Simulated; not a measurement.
## ZrN under compression: one row to predict

It was relaxed at this level from a cell as deposited in COD.

Method: DFT PBE, scalar-relativistic, plane waves, PAW. The final run on the 2-atom cell used 420 eV, a Γ-centred 20×20×20 mesh, 0.10 eV smearing and no spin polarisation.

```cif
data_structure
_symmetry_space_group_name_H-M 'Fm-3m'
_symmetry_Int_Tables_number 225
_cell_length_a 4.5947
_cell_length_b 4.5947
_cell_length_c 4.5947
_cell_angle_alpha 90.000
_cell_angle_beta 90.000
_cell_angle_gamma 90.000
_cell_volume 97.00
loop_
_atom_site_label
_atom_site_type_symbol
_atom_site_symmetry_multiplicity
_atom_site_Wyckoff_symbol
_atom_site_fract_x
_atom_site_fract_y
_atom_site_fract_z
_atom_site_occupancy
Zr1 Zr 4 a 0.00000 0.00000 0.00000 1
N1 N 4 b 0.50000 0.00000 0.00000 1
```

The cell was set to several volumes, with shape and atoms relaxed at each where symmetry leaves them free. Pressure is positive in compression, and energies count from the lowest row. No row has a gap on its mesh.

```csv
row,V (Å³/atom),P (GPa),ΔE (meV/atom)
1,10.670,41.94,170.1
2,11.033,?,?
3,11.397,17.63,37.9
4,11.761,8.12,9.0
5,12.125,0.00,0.0
6,12.488,-6.91,8.1
7,12.852,-12.80,30.7
8,13.337,-19.32,79.7
```

Problem. Find B = −V·ΔP/ΔV from rows 4 and 6 and from rows 1 and 3, and from the two its slope B′ and its value B0 at zero pressure.

Solution. Rows 4 and 6 give −(11.761 + 12.488)/2 × (-6.91 − (8.12))/(12.488 − 11.761) = 250.7 GPa at a mean pressure of 0.60 GPa. Rows 1 and 3 give −(10.670 + 11.397)/2 × (17.63 − (41.94))/(11.397 − 10.670) = 368.9 GPa at a mean pressure of 29.78 GPa. So B′ = (368.9 − 250.7)/(29.78 − (0.60)) = 4.05 and B0 = 250.7 − 4.05 × (0.60) = 248.3 GPa. A third-order Birch–Murnaghan fit to all the energies gives B0 = 249.2 GPa and B′ = 4.3.

Problem. Estimate the pressure and energy of row 2.

Solution. From row 5, V0 = 12.125 × (1 + (0.00)/248.3) = 12.125 Å³/atom. Murnaghan's form P = (B0/B′)·[(V0/V)^B′ − 1] gives (248.3/4.05) × [(12.125/11.033)^4.05 − 1] = 28.54 GPa; the computed pressure is 28.81 GPa, so the estimate is off by -0.27 GPa. The work of compression from row 3, with the mean of the two pressures, gives ΔE = 37.9 + (28.54 + 17.63)/2 × (11.397 − 11.033)/160.2 × 1000 = 90.4 meV/atom (1 eV/Å³ = 160.2 GPa); the computed value is 90.2 meV/atom.

All volumes keep the k mesh of the relaxed cell. A later test with randomly moved atoms came back to the same energy, though modes that don't fit the test's cell weren't probed.

Wall time of the runs with 2 atoms in the input, where recorded: PBE single point (7 runs), 5.4 to 7.8 s each; PBE cell relaxation, 28 s. They ran on one thread of AMD EPYC 7R43 (Zen 3). Launch command: `dft run input.yaml --threads 1 --pin off --max-ram 2560MiB --backend cpu --events-out ev --progress --plain --runs-dir out`. This isn't a like-for-like benchmark. The hosts were shared with other jobs. The program was a development build.
